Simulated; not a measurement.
# HfI₄: gradients before and after relaxing the atoms

Start: a Materials Project structure (computed, not necessarily an observed phase).

```cif
data_structure
_symmetry_space_group_name_H-M 'P 1'
_symmetry_Int_Tables_number 1
_cell_length_a 8.6027
_cell_length_b 8.6027
_cell_length_c 13.0725
_cell_angle_alpha 108.123
_cell_angle_beta 108.123
_cell_angle_gamma 89.834
_cell_volume 869.12
loop_
_atom_site_label
_atom_site_type_symbol
_atom_site_fract_x
_atom_site_fract_y
_atom_site_fract_z
_atom_site_occupancy
Hf1 Hf 0.21291 0.93922 0.62421 1
Hf2 Hf 0.93922 0.21291 0.12421 1
Hf3 Hf 0.78709 0.06078 0.37579 1
Hf4 Hf 0.06078 0.78709 0.87579 1
I5 I 0.17175 0.94802 0.11738 1
I6 I 0.71559 0.95102 0.13374 1
I7 I 0.04898 0.28441 0.36626 1
I8 I 0.18104 0.42404 0.13737 1
I9 I 0.57596 0.81896 0.36263 1
I10 I 0.28441 0.04898 0.86626 1
I11 I 0.58981 0.30479 0.38944 1
I12 I 0.05198 0.82825 0.38262 1
I13 I 0.81896 0.57596 0.86263 1
I14 I 0.42404 0.18104 0.63737 1
I15 I 0.30479 0.58981 0.88944 1
I16 I 0.69521 0.41019 0.11056 1
I17 I 0.82825 0.05198 0.88262 1
I18 I 0.41019 0.69521 0.61056 1
I19 I 0.94802 0.17175 0.61738 1
I20 I 0.95102 0.71559 0.63374 1
```

Sites (sets of like atoms) are named by element and the number of their first atom in this list.

The numbers come from a DFT calculation (PBE, plane waves and PAW, scalar-relativistic, 420 eV cutoff, Γ-centred 4×4×3 k-points, Fermi–Dirac smearing 0.01 eV).

The largest force at the start is 0.14 eV/Å. Relaxing the ions at fixed cell moves them by 0.031 Å at most (atom 6, I) and 0.020 Å rms.

| site | atom | moved (Å) | first shell before | first shell after | V_zz before (10²¹ V/m²) | η before |
| --- | --- | --- | --- | --- | --- | --- |
| Hf | 1 | 0.008 | 6 I at 2.69–3.03 Å | 6 I at 2.71–3.03 Å | -6.61 | 0.54 |
| I5 | 5 | 0.010 | 2 Hf at 2.87–3.03 Å, angle 98° | 2 Hf at 2.87–3.03 Å, angle 98° | -26.5 | 0.50 |
| I6 | 6 | 0.031 | 2 Hf at 2.87–3.02 Å, angle 97° | 2 Hf at 2.87–3.02 Å, angle 97° | -26.2 | 0.52 |
| I8 | 8 | 0.016 | 1 Hf at 2.69 Å | 1 Hf at 2.71 Å | 17.84 | 0.55 |
| I11 | 11 | 0.023 | 1 Hf at 2.69 Å | 1 Hf at 2.71 Å | 17.46 | 0.49 |

Task: What are V_zz and η after the relaxation?

Result: 

```tsv
site	atom	V_zz after	η after	change of V_zz
Hf	1	-6.66	0.53	-0.05
I5	5	-26.8	0.48	-0.35
I6	6	-26.5	0.48	-0.38
I8	8	18.71	0.51	+0.87
I11	11	18.29	0.45	+0.83
```

The largest change of V_zz is on I8, from 17.84 to 18.71. In per cent, |V_zz| changes by +1 on Hf, +1 to +5 on I (all sites that start above 0.5).

Without spin–orbit coupling the gradients at and beside Hf and I can be off by some per cent, at some sites by more.

Time and hardware: of two timed runs behind this (inputs of 20 atoms), the shorter took 3.6 min of wall time and the longer 8.7 min, on 4 threads of Arm Neoverse N1. Launch command: `dft run input.yaml --threads 4 --pin off --max-ram 8192MiB --backend cpu --events-out ev --progress --plain --runs-dir out`. The hosts were shared, and the program was a development build.
